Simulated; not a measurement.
# BaP2Rh2 (I4/mmm): notebook

The runs below take BaP2Rh2 through relaxation of cell and atoms, with RPBE, revPBE, BLYP.

All numbers are computed with an electronic-structure code; they aren't measurements. Logs are shortened: lines on timing, memory, paths and dates and some standing lists are left out, and cuts for length are marked.

## Step 1: The structure

Symmetry: I4/mmm, No. 139, tetragonal system. The conventional cell has a = 3.950 Å, b = 3.950 Å, c = 12.791 Å, α = 90.00°, β = 90.00°, γ = 90.00°. Ba (site symmetry 4/mmm) is surrounded by 8 P at 3.40 Å and 8 Rh at 3.76 Å. Rh (site symmetry -4m2) is surrounded by 4 P at 2.35 Å. P (site symmetry 4mm) has 4 Rh at 2.35 Å as nearest neighbours.

The cell is a database's computed one.

## Step 2: Relaxation of cell and atoms, RPBE

input.yaml

```yaml
crystal:
  lattice:
    - [-1.9750285596, 1.9750285596, 6.3954343597]
    - [1.9750285596, -1.9750285596, 6.3954343597]
    - [1.9750285596, 1.9750285596, -6.3954343597]
  atoms:
    - { symbol: Ba, position: [0.0, 0.0, 0.0] }
    - { symbol: Rh, position: [0.25, 0.75, 0.5] }
    - { symbol: Rh, position: [0.75, 0.25, 0.5] }
    - { symbol: P, position: [0.34906778, 0.34906778, 0.0] }
    - { symbol: P, position: [0.65093222, 0.65093222, 0.0] }
hamiltonian:
  xc: rpbe
  pseudopotentials: { kind: paw }
kpoints:
  mp_grid: { grid: [9, 9, 9] }
scf:
  occupations: { method: fermi_dirac, width: 0.05 }
output:
  forces: true
  stress: true
relax:
  f_tol: 0.01
  max_steps: 40
  cell: { stress_tol: 0.05 }
```

Potentials or basis: built-in PAW.

Started as:

```bash
dft run input.yaml --threads 2 --pin off --max-ram 5632MiB --backend cpu --events-out ev --progress --plain --runs-dir out
```

Log:

```text
Warning: RAYON_NUM_THREADS=2 ignored (pool sized by the plan → 2); use --threads N
basis.fft_grid_basis auto: the FFT boxes are laid along the combinations [[1, 0, 1], [0, 1, 1], [0, 0, 1]] of the cell's own vectors, 3.950, 3.950 and 6.979 Å long. The dense box has 27×27×48 points. Along the cell's own vectors, as sized, it would have 48×48×48, 3.16 times as many. Of the 16 symmetry operations that the crystal satisfies within crystal.symmetry.tolerance (time reversal apart; of a slab, those that keep its plane) the dense box along the cell's own vectors carries 16, and the one as laid loses 12 of those. basis.fft_grid_basis: typed keeps the cell's own vectors: state it where this run's energies or levels are differenced outside the engine with another run's, or held beside a run that keeps those vectors.
Engine: dft, x86_64-unknown-linux-gnu
Pseudopotentials: kind: paw
Pseudopotential: Ba, paw, valence charge 10, recommended cutoff 420 eV (normal), Ba.paw
Pseudopotential: Rh, paw, valence charge 17, recommended cutoff 420 eV (normal), Rh.paw
Pseudopotential: P, paw, valence charge 5, recommended cutoff 420 eV (normal), P.paw
Functional definition: RPBE
  parameter kappa = 0.804
  parameter beta = 0.06672455060314922
  exchange = rpbe_x(kappa = kappa, mu = beta*pi^2/3)
  correlation = pbe_c(beta = beta)
Crystal: 5 atoms, lattice volume = 99.788 Å³
Basis set: ecut = 420 eV, 1977 PW (Γ), FFT grids on a1+a3, a2+a3, a3, exchange–correlation on 54×54×96 points (8 copies of the dense FFT grid, shifted against one another)
Bands: 33, of which v1, the nominal top of the filled ones, is band 27 counted from 1 (26 counted from 0)
Symmetry: 16 space group operations
Space group: I4/mmm (ITA 139), of the structure as read, at distance tolerance 4.6e-5 Å
k-points: 75 of 729
Non-local potential: Ba, projectors of the file, l = 0: 3, l = 1: 2, l = 2: 2, l = 3: 2
Non-local potential: Rh, projectors of the file, l = 0: 3, l = 1: 2, l = 2: 2, l = 3: 1
Non-local potential: P, projectors of the file, l = 0: 2, l = 1: 2, l = 2: 2
PAW form: soft (Blöchl's): semilocal exchange-correlation on the pseudo side does not see the compensation charge
PAW frozen core: Ba, regenerated for the run's functional, and the local potential with it (the file was generated under x = pbe(κ = 0.804, μ = 0.2195149727645171), c = pbe(β = 0.06672455060314922))
PAW frozen core: Rh, regenerated for the run's functional, and the local potential with it (the file was generated under x = pbe(κ = 0.804, μ = 0.2195149727645171), c = pbe(β = 0.06672455060314922))
PAW frozen core: P, regenerated for the run's functional, and the local potential with it (the file was generated under x = pbe(κ = 0.804, μ = 0.2195149727645171), c = pbe(β = 0.06672455060314922))
PAW one-centre angular grid: Ba, 194 points (default); XC on 64 Gauss nodes
PAW one-centre angular grid: Rh, 590 points (default); XC on 64 Gauss nodes
PAW one-centre angular grid: P, 110 points (default); XC on 64 Gauss nodes
Initial density: superposition of atomic densities (neutral atoms: chi_scale 0, normalization atom), corrected by the library's trained network
Initial wavefunctions: pseudopotential atomic-orbital guess
Functional: x = rpbe, c = pbe(β = 0.06672455060314922)
SCF iter   1: F=—  HF=-20302.576090 eV  |F-HF|=—  |Δ(HF+E_count)|=         —  Δρ=3.21e-3  dr2=1.27e-2  ethr=1.77e-3  ⟨swp⟩=8.3  Hψ=12182  notcnv=0
preconditioner: auto → Kerker (q_TF=auto, 2.463 Å⁻¹)  [metal: Δε(μ)=0.009 eV  Ē_g=8.296 eV  σ=0.050 eV  W_gap=0.05  n_scr=32 (ndim 8)  ℏωp=22.3 eV  f_vac=0.000  D(μ)=3.47/eV (n_scr^D=32)]
SCF iter   2: F=—  HF=-20302.575224 eV  |F-HF|=—  |Δ(HF+E_count)|=   8.67e-4  Δρ=1.66e-3  dr2=3.03e-3  ethr=2.35e-5  ⟨swp⟩=2.0  Hψ=5189  notcnv=0  defer=3
SCF iter   3: F=—  HF=-20302.575759 eV  |F-HF|=—  |Δ(HF+E_count)|=   5.35e-4  Δρ=6.69e-4  dr2=9.83e-4  ethr=5.60e-6  ⟨swp⟩=1.9  Hψ=2907  notcnv=0  defer=3
SCF iter   4: F=—  HF=-20302.575910 eV  |F-HF|=—  |Δ(HF+E_count)|=   1.51e-4  Δρ=2.58e-4  dr2=2.23e-4  ethr=1.82e-6  ⟨swp⟩=2.0  Hψ=3763  notcnv=0  defer=3
SCF iter   5: F=—  HF=-20302.575915 eV  |F-HF|=—  |Δ(HF+E_count)|=   4.65e-6  Δρ=6.72e-5  dr2=2.41e-5  ethr=4.12e-7  ⟨swp⟩=2.1  Hψ=3787  notcnv=0  defer=3
SCF iter   6: F=—  HF=-20302.575932 eV  |F-HF|=—  |Δ(HF+E_count)|=   1.68e-5  Δρ=2.57e-5  dr2=1.95e-6  ethr=4.45e-8  ⟨swp⟩=2.1  Hψ=4148  notcnv=0  defer=3
SCF iter   7: F=—  HF=-20302.575931 eV  |F-HF|=—  |Δ(HF+E_count)|=   1.80e-7  Δρ=6.94e-6  dr2=1.03e-7  ethr=3.61e-9  ⟨swp⟩=1.9  Hψ=3157  notcnv=0  defer=3
SCF iter   8: F=-20302.575931 eV  HF=-20302.575931 eV  |F-HF|=1.89e-10  |Δ(HF+E_count)|=   1.31e-8  Δρ=1.82e-6  dr2=4.03e-9  ethr=1.85e-10  ⟨swp⟩=5.3  Hψ=9786  notcnv=0
SCF 1 converged in 8 iterations: F = -20302.575931 eV  dr2 = 4.03e-9
relax step   1: F+E_penalty+E_count = -20302.57593147 eV  Δ(F+E_penalty+E_count) = +0.000e0 eV  max|allowed force component| = 4.893e-1 eV/Å  Δτ_max = 0.0000 Å  P = +3.866 GPa  Ω = 99.788 Å³  (8 SCF iters, dr2 threshold 1.00e-7 eV, accepted)
Crystal: 5 atoms, lattice volume = 103.220 Å³
Basis set: ecut = 420 eV, 1993 PW (Γ), FFT grids on a1+a3, a2+a3, a3, exchange–correlation on 54×54×96 points (8 copies of the dense FFT grid, shifted against one another)
[... 13 lines left out ...]
Crystal: 5 atoms, lattice volume = 102.773 Å³
iter 1 solved again at ethr=8.62e-6 eV; its pass at ethr=3.10e-3 eV (dr2=4.65e-3 eV) is discarded
SCF iter   1: F=—  HF=-20302.615856 eV  |F-HF|=—  |Δ(HF+E_count)|=         —  Δρ=1.51e-3  dr2=4.53e-3  ethr=8.62e-6  ⟨swp⟩=3.3  Hψ=13680  notcnv=0
preconditioner: auto → Kerker (q_TF=auto, 2.451 Å⁻¹)  [metal: Δε(μ)=0.013 eV  Ē_g=8.119 eV  σ=0.050 eV  W_gap=0.06  n_scr=32 (ndim 8)  ℏωp=22.0 eV  f_vac=0.000  D(μ)=3.59/eV (n_scr^D=32)]
SCF iter   2: F=—  HF=-20302.615455 eV  |F-HF|=—  |Δ(HF+E_count)|=   4.02e-4  Δρ=6.37e-4  dr2=1.24e-3  ethr=8.39e-6  ⟨swp⟩=1.1  Hψ=2490  notcnv=0
SCF iter   3: F=—  HF=-20302.615291 eV  |F-HF|=—  |Δ(HF+E_count)|=   1.64e-4  Δρ=1.52e-4  dr2=1.20e-4  ethr=2.30e-6  ⟨swp⟩=1.7  Hψ=3035  notcnv=0
SCF iter   4: F=—  HF=-20302.615294 eV  |F-HF|=—  |Δ(HF+E_count)|=   3.14e-6  Δρ=4.98e-5  dr2=4.08e-6  ethr=2.22e-7  ⟨swp⟩=2.0  Hψ=4110  notcnv=0
iter 5 did not close the SCF: its close was put off for the readings that it lacked (scf_convergence_deferred on its scf_iter line)
SCF iter   5: F=-20302.615294 eV  HF=-20302.615294 eV  |F-HF|=1.84e-7  |Δ(HF+E_count)|=   4.57e-7  Δρ=1.42e-5  dr2=3.24e-7  ethr=7.56e-9  ⟨swp⟩=2.0  Hψ=4178  notcnv=0
SCF iter   6: F=-20302.615294 eV  HF=-20302.615294 eV  |F-HF|=2.35e-8  |Δ(HF+E_count)|=   8.29e-9  Δρ=5.63e-6  dr2=3.75e-8  ethr=6.00e-10  ⟨swp⟩=4.0  Hψ=11331  notcnv=0
SCF 3 converged in 6 iterations: F = -20302.615294 eV  dr2 = 3.75e-8
relax step   3: F+E_penalty+E_count = -20302.61529377 eV  Δ(F+E_penalty+E_count) = -2.343e-3 eV  max|allowed force component| = 3.289e-4 eV/Å  Δτ_max = 0.0146 Å  P = +0.008 GPa  Ω = 102.773 Å³  energy of the carried Pulay correction = -9.471e-4 eV  (6 SCF iters, dr2 threshold 5.00e-7 eV, accepted)
Initial wavefunctions: pseudopotential atomic-orbital guess (no wavefunctions were taken with the density)
iter 1 solved again at ethr=1.25e-6 eV; its pass at ethr=3.10e-3 eV (dr2=6.74e-4 eV) is discarded
SCF iter   1: F=—  HF=-20302.615595 eV  |F-HF|=—  |Δ(HF+E_count)|=         —  Δρ=2.28e-4  dr2=1.72e-6  ethr=1.25e-6  ⟨swp⟩=3.0  Hψ=19210  notcnv=0
eigensolver tolerance schedule: the retry pair's looser diagonalisation over-reported the residual by 391.06 of it (diagonalisation noise at 0.19 of the residual, at the tolerance the schedule requests for it); recorded, not acted on — ethr = c·dr2/N_el stays at c = 1.0e-1
preconditioner: auto → Kerker (q_TF=auto, 2.451 Å⁻¹)  [metal: Δε(μ)=0.009 eV  Ē_g=8.126 eV  σ=0.050 eV  W_gap=0.04  n_scr=32 (ndim 8)  ℏωp=22.0 eV  f_vac=0.000  D(μ)=3.66/eV (n_scr^D=32)]
SCF iter   2: F=—  HF=-20302.616085 eV  |F-HF|=—  |Δ(HF+E_count)|=   4.89e-4  Δρ=1.15e-4  dr2=4.03e-7  ethr=3.18e-9  ⟨swp⟩=2.9  Hψ=5318  notcnv=0
SCF iter   3: F=—  HF=-20302.616246 eV  |F-HF|=—  |Δ(HF+E_count)|=   1.61e-4  Δρ=4.83e-6  dr2=5.51e-9  ethr=7.46e-10  ⟨swp⟩=2.0  Hψ=4518  notcnv=0
SCF iter   4: F=—  HF=-20302.616246 eV  |F-HF|=—  |Δ(HF+E_count)|=   1.85e-7  Δρ=9.48e-7  dr2=1.19e-9  ethr=1.02e-11  ⟨swp⟩=2.4  Hψ=4628  notcnv=0
SCF iter   5: F=—  HF=-20302.616246 eV  |F-HF|=—  |Δ(HF+E_count)|=   2.38e-9  Δρ=3.55e-7  dr2=3.39e-10  ethr=2.20e-12  ⟨swp⟩=1.5  Hψ=2968  notcnv=0
SCF iter   6: F=-20302.616246 eV  HF=-20302.616246 eV  |F-HF|=1.09e-11  |Δ(HF+E_count)|=  7.28e-12  Δρ=1.05e-7  dr2=2.94e-11  ethr=1.00e-12  ⟨swp⟩=4.4  Hψ=11457  notcnv=0
SCF 4 converged in 6 iterations: F = -20302.616246 eV  dr2 = 2.94e-11
relax step   4: F+E_penalty+E_count = -20302.61624573 eV  Δ(F+E_penalty+E_count) = -9.520e-4 eV  max|allowed force component| = 3.504e-5 eV/Å  Δτ_max = 0.0000 Å  P = +0.007 GPa  Ω = 102.773 Å³  stress off target by 2.67e-2 GPa  SCF on the basis re-selected at this cell (its energy is not comparable with the rows above)  (6 SCF iters)
basis re-selected at this cell: Δ(F+E_penalty+E_count) = -9.520e-4 eV, ΔP = -0.001 GPa vs the last step (what re-selecting the basis moved, of the pressure what is left beyond the Pulay correction that the steps carried, after the strain that the cell walked since its last selection, with what the two solves' SCF thresholds leave and, on support functions, any second-order correction that the steps lacked; it is no measure of the basis error at this ecutwfc). This SCF's stress stands 2.67e-2 GPa from its target on what of the cell is left free (relax.cell.stress_tol is 5.00e-2 GPa) and its largest allowed force component is 3.50e-5 eV/Å (relax.f_tol is 1.00e-2 eV/Å): within both
SCF converged after 6 iterations
Free energy (F): -20302.616246 eV
Harris-Foulkes:  -20302.616246 eV  (|F-HF|=1.09e-11)
Internal energy: -20302.585509 eV  (E = F + TS)
E sigma→0 (E₀):  -20302.600877 eV
Entropy (-TS):   -0.030737 eV (-6.147 meV/atom)
Fermi energy:    13.032639 eV
--- Per-component energies (eV) ---
  E_band       = -453.336512
  E_kinetic    = 1461.174542
  E_local      = -6789.101186  (includes V_loc(G=0)·N_el)
  E_nonlocal   = 828.662818
  E_hartree    = 2727.534353
  E_xc         = -738.310685
  E_vxc        = -817.500408  (∫ρ·V_xc dr)
  E_paw        = -13569.004221  (= ΣΔE_a)
  E_vpaw       = -591.643186  (= ΣTr[D̂ρ^β])
  E_aug_tail   = 0.001857  (compensation charges beyond the density's cutoff)
  E_ewald      = -4223.223717
  E_core_change = -0.319269  (= ΣΔE_core)
  E_smearing   = -0.030737  (= −TS)
  E_closure    = -0.000000  (closes the sum)
  Σ components = -20302.616246   (vs F -20302.616246, Δ=0.00e0)
--- Forces (eV/Å), atoms counted from 1 ---
  atom   1  Ba     0.00000000     0.00000000     0.00000000
  atom   2  Rh     0.00000000    -0.00000000     0.00000000
  atom   3  Rh     0.00000000    -0.00000000     0.00000000
  atom   4  P     -0.00000000     0.00000000    -0.00003504
  atom   5  P     -0.00000000     0.00000000     0.00003504
  max |Σ_I F_I| component: 4.34e-18 eV/Å
--- Stress (GPa, compression-positive) ---
       -0.003136       0.000000       0.000000
        0.000000      -0.003136       0.000000
        0.000000      -0.000000       0.026700
  P = ⅓ Tr σ = 0.0068 GPa (0.068 kbar)
--- Relaxed structure (3 steps of the walk, 3 accepted, 1 SCFs on fresh bases) ---
  F+E_penalty+E_count = -20302.61624573 eV   max|allowed force component| = 3.504e-5 eV/Å   (the final SCF, on the basis selected at the relaxed cell)
  cell:  # Å, volume = 102.7733 Å³
    - [-1.9990174845513407, 1.9990174845513407, 6.429647237348102]
    - [1.9990174845513407, -1.9990174845513407, 6.429647237348102]
    - [1.9990174845513407, 1.9990174845513407, -6.429647237348102]
  atoms:
    - { symbol: Ba, position: [1.7369686614225732e-35, -3.108259709914078e-35, -1.3712910484915048e-35] }
    - { symbol: Rh, position: [0.25000000000000006, 0.75, 0.5] }
    - { symbol: Rh, position: [0.75, 0.25000000000000006, 0.5] }
    - { symbol: P, position: [0.34971991165502114, 0.34971991165502114, -1.8338553743742249e-34] }
    - { symbol: P, position: [0.6502800883449787, 0.6502800883449787, -2.456394658526132e-34] }
```

Run time: 8.2 s. Hardware: 2 threads of AMD EPYC 9R45 (Zen 5), shared host; peak memory 0.59 GiB.

What came out:

- Free energy: -20302.6162 eV
- Relaxed volume: 20.55 Å³/atom
- Relaxed cell: a = 7.024 Å, b = 7.024 Å, c = 7.024 Å, α = 146.93°, β = 146.93°, γ = 47.47°
- Space group after relaxing (to 0.05 Å): I4/mmm (No. 139)
- Energy gained by relaxing: 8.1 meV/atom
- Ionic steps: 4
- Pressure after relaxing: 0.0 GPa

Step by step:
```csv
step,energy change (eV),largest force (eV/Å),volume (Å³)
1,0.0000,0.4893,99.79
2,-0.0370,0.1568,103.22
3,-0.0394,0.0003,102.77
4,-0.0403,0.0000,102.77
```

Final structure:
```cif
data_structure
_symmetry_space_group_name_H-M 'P 1'
_symmetry_Int_Tables_number 1
_cell_length_a 7.0237
_cell_length_b 7.0237
_cell_length_c 7.0237
_cell_angle_alpha 146.929
_cell_angle_beta 146.929
_cell_angle_gamma 47.469
_cell_volume 102.77
loop_
_atom_site_label
_atom_site_type_symbol
_atom_site_fract_x
_atom_site_fract_y
_atom_site_fract_z
_atom_site_occupancy
Ba1 Ba 0.00000 0.00000 0.00000 1
Rh1 Rh 0.25000 0.75000 0.50000 1
Rh2 Rh 0.75000 0.25000 0.50000 1
P1 P 0.34972 0.34972 0.00000 1
P2 P 0.65028 0.65028 0.00000 1
```

Caveat: the plane-wave basis is chosen anew once the cell has moved, so the energies of steps on either side of that aren't comparable; the PAW data sets come from PBE, with cores solved anew for the run's functional, which leaves a small shift of forces and pressure.

## Step 3: Relaxation of cell and atoms, revPBE

Changes to input.yaml since step 2:

```diff
@@ -12,3 +12,3 @@
 hamiltonian:
-  xc: rpbe
+  xc: revpbe
   pseudopotentials: { kind: paw }
```

Potentials or basis: built-in PAW.

Started as:

```bash
dft run input.yaml --threads 2 --pin off --max-ram 5632MiB --backend cpu --events-out ev --progress --plain --runs-dir out
```

Wall time 7.8 s (2 threads of AMD EPYC 9R45 (Zen 5), shared host); peak memory 0.59 GiB.

Results (log left out):

```
Free energy                            : -20293.7216 eV
Relaxed volume                         : 20.39 Å³/atom
Relaxed cell                           : a = 7.005 Å, b = 7.005 Å, c = 7.005 Å, α = 146.93°, β = 146.93°, γ = 47.47°
Space group after relaxing (to 0.05 Å) : I4/mmm (No. 139)
Energy gained by relaxing              : 5.6 meV/atom
Ionic steps                            : 4
Pressure after relaxing                : 0.0 GPa
Largest force after relaxing           : 0.009 eV/Å
```

Forces in eV/Å, atoms in the order of the input:
```
Ba   0.000  0.000  0.000
Rh   0.000  0.000  0.000
Rh   0.000  0.000  0.000
P    0.000  0.000 -0.009
P    0.000  0.000  0.009
```

Step by step:
| step | energy change (eV) | largest force (eV/Å) | volume (Å³) |
| --- | --- | --- | --- |
| 1 | 0.0000 | 0.4587 | 99.79 |
| 2 | -0.0262 | 0.1235 | 102.25 |
| 3 | -0.0275 | 0.0089 | 101.96 |
| 4 | -0.0282 | 0.0092 | 101.96 |

Final structure:
```cif
data_structure
_symmetry_space_group_name_H-M 'P 1'
_symmetry_Int_Tables_number 1
_cell_length_a 7.0053
_cell_length_b 7.0053
_cell_length_c 7.0053
_cell_angle_alpha 146.930
_cell_angle_beta 146.930
_cell_angle_gamma 47.467
_cell_volume 101.96
loop_
_atom_site_label
_atom_site_type_symbol
_atom_site_fract_x
_atom_site_fract_y
_atom_site_fract_z
_atom_site_occupancy
Ba1 Ba 0.00000 0.00000 0.00000 1
Rh1 Rh 0.25000 0.75000 0.50000 1
Rh2 Rh 0.75000 0.25000 0.50000 1
P1 P 0.35012 0.35012 0.00000 1
P2 P 0.64988 0.64988 0.00000 1
```

Caveat: the plane-wave basis is chosen anew once the cell has moved, so the energies of steps on either side of that aren't comparable; the PAW data sets come from PBE, with cores solved anew for the run's functional, which leaves a small shift of forces and pressure. The run has no spin-orbit coupling, so splittings on Ba are missing.

## Step 4: Relaxation of cell and atoms, BLYP

Changes to input.yaml since step 3:

```diff
@@ -12,3 +12,3 @@
 hamiltonian:
-  xc: revpbe
+  xc: blyp
   pseudopotentials: { kind: paw }
```

Started as:

```bash
dft run input.yaml --threads 2 --pin off --max-ram 5632MiB --backend cpu --events-out ev --progress --plain --runs-dir out
```

Run time: 14 s. Hardware: 2 threads of AMD EPYC 9R45 (Zen 5), shared host; peak memory 0.61 GiB.

Results (log left out):

```yaml
Free_energy: -20326.6621 eV
Relaxed_volume: 21.37 Å³/atom
Relaxed_cell: a = 7.098 Å, b = 7.098 Å, c = 7.098 Å, α = 146.79°, β = 146.79°, γ = 47.67°
Space_group_after_relaxing_to_0.05_Å: I4/mmm (No. 139)
Energy_gained_by_relaxing: 33.2 meV/atom
Ionic_steps: 7
Pressure_after_relaxing: 0.0 GPa
```

The path:
```
step  energy change (eV)  largest force (eV/Å)  volume (Å³)
   1              0.0000                0.7659        99.79
   2             -0.1484                0.3380       108.41
   3             -0.1636                0.0616       107.07
   4             -0.1641                0.0025       106.82
   5             -0.1662                0.0019       106.82
   6             -0.1662                0.0006       106.87
   7             -0.1662                0.0006       106.87
```

Final structure:
```
CELL_PARAMETERS angstrom
-2.02848 2.02848 6.49285
2.02848 -2.02848 6.49285
2.02848 2.02848 -6.49285
ATOMIC_POSITIONS crystal
Ba 0.00000 0.00000 0.00000
Rh 0.25000 0.75000 0.50000
Rh 0.75000 0.25000 0.50000
P 0.34883 0.34883 0.00000
P 0.65117 0.65117 0.00000
```

Caveat: the plane-wave basis is chosen anew once the cell has moved, so the energies of steps on either side of that aren't comparable; the PAW data sets come from PBE, with cores solved anew for the run's functional, which leaves a small shift of forces and pressure.

## Step 5: Summary

| level | pressure (GPa) | relaxed volume (Å³/atom) |
| --- | --- | --- |
| RPBE | 0.0 | 20.55 |
| revPBE | 0.0 | 20.39 |
| BLYP | 0.0 | 21.37 |

Alike in all rows: task relaxation of cell and atoms; potentials or basis built-in PAW; no spin polarisation; cell relaxed; k mesh 9 × 9 × 9; cutoff (eV) 420; smearing fermi-dirac 0.05 eV.

Caveats: the plane-wave basis is chosen anew once the cell has moved, so the energies of steps on either side of that aren't comparable; the PAW data sets come from PBE, with cores solved anew for the run's functional, which leaves a small shift of forces and pressure.

Total energies depend on the potentials used, so only differences within one code and one set of settings carry meaning.
